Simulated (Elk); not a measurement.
Set up this calculation in Elk 11.2.3 (patched build), as the native input.

```
Task                : single point
Functional          : PBE
Potentials or basis : APW+lo
rgkmax              : 8
k mesh              : 8 × 8 × 1
Occupations         : fermi-dirac, width 0.05 eV
Spin                : no spin polarisation
tasks               : [0, 33, 43, 53]
Muffin-tin radii    : Zn 2.4 bohr
gmaxvr              : 14
lmaxapw             : 9
lmaxo               : 8
nrmtscf             : 1.5
nempty              : 8
epspot              : 1e-06
epsengy             : 1e-05
maxscl              : 120
tforce              : yes
tshift              : no
```

The system is Zn, a slab with vacuum.

```
Zn
1.0
     2.77861    0.00000    0.00000
    -1.38931    2.40635    0.00000
     0.00000    0.00000   24.07491
Zn
5
Direct
  0.66667 0.33333 0.31153
  0.33333 0.66667 0.40576
  0.00000 0.00000 0.50000
  0.66667 0.33333 0.59424
  0.33333 0.66667 0.68847
```

The cell isn't the ideal one: the (1 1 1) slab of Zn, cut from the database cell, not relaxed.

One way to write it, as run:

elk.in

```
tasks
  0
  33
  43
  53

xctype
  20

rgkmax
  8.0

gmaxvr
  14.0

lmaxapw
  9

lmaxo
  8

nrmtscf
  1.5

nempty
  8

epspot
  1e-06

epsengy
  1e-05

maxscl
  120

stype
  3

swidth
  0.001837466

tforce
  .true.

plot3d
  0 0 0
  1 0 0
  0 1 0
  0 0 1
  10 10 86

tshift
  .false.

sppath
  './'

avec
  5.25081732353 0.00000000000 0.00000000000
  -2.62540866176 4.54734119281 0.00000000000
  0.00000000000 0.00000000000 45.49498943633

atoms
  1
  'Zn.in'
  5
  0.6666666667 0.3333333333 0.3115276234   0.000 0.000 0.000
  0.3333333333 0.6666666667 0.4057638117   0.000 0.000 0.000
  0.0000000000 0.0000000000 0.5000000000   0.000 0.000 0.000
  0.6666666667 0.3333333333 0.5942361883   0.000 0.000 0.000
  0.3333333333 0.6666666667 0.6884723766   0.000 0.000 0.000

ngridk
  8 8 1
```

Zn.in

```
 'Zn'                                       : spsymb
 'zinc'                                     : spname
  -30.0000                                  : spzn
   119233.3130                              : spmass
  0.365148E-06    2.4000    37.9880    500    : rminsp, rmt, rmaxsp, nrmt
  10                                        : nstsp
   1   0   1   2.00000  T                   : nsp, lsp, ksp, occsp, spcore
   2   0   1   2.00000  T
   2   1   1   2.00000  T
   2   1   2   4.00000  T
   3   0   1   2.00000  T
   3   1   1   2.00000  F
   3   1   2   4.00000  F
   3   2   2   4.00000  F
   3   2   3   6.00000  F
   4   0   1   2.00000  F
   1                                        : apword
    0.1500   0  F                           : apwe0, apwdm, apwve
   0                                        : nlx
   5                                        : nlorb
   0   2                                    : lorbl, lorbord
    0.1500   0  F                           : lorbe0, lorbdm, lorbve
    0.1500   1  F
   1   2                                    : lorbl, lorbord
    0.1500   0  F                           : lorbe0, lorbdm, lorbve
    0.1500   1  F
   2   2                                    : lorbl, lorbord
    0.1500   0  F                           : lorbe0, lorbdm, lorbve
    0.1500   1  F
   1   2                                    : lorbl, lorbord
    0.1500   0  F                           : lorbe0, lorbdm, lorbve
   -3.0221   0  T
   2   2                                    : lorbl, lorbord
    0.1500   0  F                           : lorbe0, lorbdm, lorbve
   -0.3778   0  T
```

Potentials or basis: APW+lo.

Run with:

```bash
$ OMP_NUM_THREADS=8 elk
```

Results of the run:

```json
{"Largest force": "0.260 eV/Å", "Band gap on the k mesh": "none (metal or under the smearing width)", "Work function": "4.48 eV", "Density of states at the Fermi level": "1.30 states/eV per cell"}
```

Caveat: levels beside a vacuum are less certain in this program; with lmaxo under 10 this program's forces and energies of distorted or low-symmetry cells aren't converged; forces at this basis size can be off by some per cent; total energies stand somewhat high, since the linearisation energies lie far from the occupied levels.

Wall time 59 s on 8 threads of Arm Neoverse N1 (shared host), peak memory 0.57 GiB.
